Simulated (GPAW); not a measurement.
Crystal: ZnS (Wurtzite-2H).

```
CELL_PARAMETERS angstrom
3.81100 0.00000 0.00000
-1.90550 3.30042 0.00000
0.00000 0.00000 6.23400
ATOMIC_POSITIONS crystal
Zn 0.66667 0.33333 0.50000
Zn 0.33333 0.66667 0.00000
S 0.66667 0.33333 0.88500
S 0.33333 0.66667 0.38500
```

```yaml
Program: GPAW 26.7.0
Task: relaxation of cell and atoms
Functional: LDA
Potentials_or_basis: the program's PAW data sets (release 1.2.1) made for this functional
Cutoff: 600 eV
Basis: pw
k_mesh: 6 × 6 × 3
Occupations: fermi-dirac, width 0.05 eV
Spin: no spin polarisation
```

At the start: pressure -4.3 GPa; volume 19.60 Å³/atom.

Q: How do energy, volume and symmetry change on relaxing?

A: Over 15 steps the energy falls by 20.4 meV/atom and the volume is 18.45 Å³/atom (-5.9 %); space group P6_3mc (No. 186, to 0.05 Å).

Step by step:
```csv
step,energy change (eV),largest force (eV/Å),pressure (GPa),volume (Å³)
1,0.0000,0.2910,-4.26,78.41
2,-0.0113,0.2704,-4.02,78.10
3,-0.0309,0.2262,-3.54,77.51
4,-0.0533,0.1540,-2.81,76.68
5,-0.0716,0.0518,-1.82,75.66
6,-0.0793,0.0705,-0.59,74.52
7,-0.0758,0.1637,0.73,73.41
8,-0.0762,0.1562,0.71,73.42
9,-0.0769,0.1416,0.68,73.44
10,-0.0779,0.1209,0.64,73.48
11,-0.0790,0.0953,0.58,73.52
12,-0.0800,0.0660,0.51,73.57
13,-0.0809,0.0348,0.43,73.64
14,-0.0814,0.0036,0.34,73.71
15,-0.0816,0.0281,0.23,73.80
```

Final structure:
```yaml
crystal:
  lattice:
    - [3.73373, 0.00000, 0.00000]
    - [-1.86686, 3.23350, 0.00000]
    - [0.00000, 0.00000, 6.11322]
  atoms:
    - { symbol: Zn, position: [0.66667, 0.33333, 0.50493] }
    - { symbol: Zn, position: [0.33333, 0.66667, 0.00493] }
    - { symbol: S, position: [0.66667, 0.33333, 0.88007] }
    - { symbol: S, position: [0.33333, 0.66667, 0.38007] }
```

Caveat: the real-space grid changes only in steps as the cell moves.

The LDA cell relaxation behind this (4 atoms in its input) took 5.7 min on one thread of Arm Neoverse V2. The host was shared, so the time is rough.
